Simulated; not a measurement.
Two runs on ScCu

The cell is COD entry 1523972, as deposited and not checked against the literature; nothing was relaxed.

First run: DFT, r2SCAN, PAW with the program's default frozen-core files, scalar-relativistic.

Command: `dft run input.yaml --threads 1 --pin off --max-ram 2048MiB --backend cpu --events-out ev --progress --plain --runs-dir out` The run took 7.8 s on 1 thread of Arm Neoverse V2, on a shared host, peak memory 0.43 GiB.

```yaml
crystal:
  lattice:
    - [3.256, 0.0, 0.0]
    - [0.0, 3.256, 0.0]
    - [0.0, 0.0, 3.256]
  atoms:
    - { symbol: Sc, position: [0.5, 0.5, 0.5] }
    - { symbol: Cu, position: [0.0, 0.0, 0.0] }
kpoints:
  mp_grid: { grid: [11, 11, 11] }
  band_path:
    path:
      - [0.0, 0.0, 0.0]
      - [0.0, 0.5, 0.0]
      - [0.5, 0.5, 0.0]
      - [0.0, 0.0, 0.0]
      - [0.5, 0.5, 0.5]
      - [0.0, 0.5, 0.0]
      - [0.5, 0.5, 0.5]
      - [0.5, 0.5, 0.0]
    npoints: 5
scf:
  occupations: { method: fermi_dirac, width: 0.05 }
hamiltonian:
  xc: r2scan
  pseudopotentials: { kind: paw }
output:
  forces: true
  stress: true
  eigenvalues: true
  efg: { contact_densities: true }
```

Result: converged; pressure -1.74 GPa; no gap on the k mesh; 8 SCF iterations.

A second input differs as follows:

```diff
@@ -22,4 +22,6 @@
 scf:
   occupations: { method: fermi_dirac, width: 0.05 }
+  mixing: { algorithm: anderson, beta: 1.0, ndim: 1, preconditioner: none }
+  max_iter: 80
 hamiltonian:
   xc: r2scan
```

Question: What is wrong with it, and what does the program do?

Answer: The fault is mixing far too strong. The run cut off at the time limit (39 SCF iterations). The log ends:
```
SCF iter  34: F=-2166.291445 eV  HF=-15243.945083 eV  |F-HF|=1.31e4  |Δ(HF+E_count)|=    3.28e3  Δρ=6.00e0  dr2=1.33e4  dr2_τ=6.95e2  ethr=1.27e-3  ⟨swp⟩=23.2  Hψ=30018  notcnv=2  defer=111
SCF iter  35: F=-5603.677467 eV  HF=-18523.526130 eV  |F-HF|=1.29e4  |Δ(HF+E_count)|=    3.28e3  Δρ=6.00e0  dr2=1.33e4  dr2_τ=6.95e2  ethr=1.27e-3  ⟨swp⟩=18.6  Hψ=24136  notcnv=0  defer=60
SCF iter  36: F=-2166.129039 eV  HF=-15243.959274 eV  |F-HF|=1.31e4  |Δ(HF+E_count)|=    3.28e3  Δρ=6.00e0  dr2=1.33e4  dr2_τ=6.95e2  ethr=1.27e-3  ⟨swp⟩=23.0  Hψ=29604  notcnv=1  defer=114
SCF iter  37: F=-5603.669915 eV  HF=-18523.710870 eV  |F-HF|=1.29e4  |Δ(HF+E_count)|=    3.28e3  Δρ=6.00e0  dr2=1.33e4  dr2_τ=6.95e2  ethr=1.27e-3  ⟨swp⟩=19.4  Hψ=24424  notcnv=0  defer=56
SCF iter  38: F=-2166.127233 eV  HF=-15243.968912 eV  |F-HF|=1.31e4  |Δ(HF+E_count)|=    3.28e3  Δρ=6.00e0  dr2=1.33e4  dr2_τ=6.95e2  ethr=1.27e-3  ⟨swp⟩=22.1  Hψ=29303  notcnv=3  defer=113
SCF iter  39: F=-5603.746394 eV  HF=-18523.720083 eV  |F-HF|=1.29e4  |Δ(HF+E_count)|=    3.28e3  Δρ=6.00e0  dr2=1.33e4  dr2_τ=6.95e2  ethr=1.27e-3  ⟨swp⟩=19.3  Hψ=24295  notcnv=0  defer=62
```
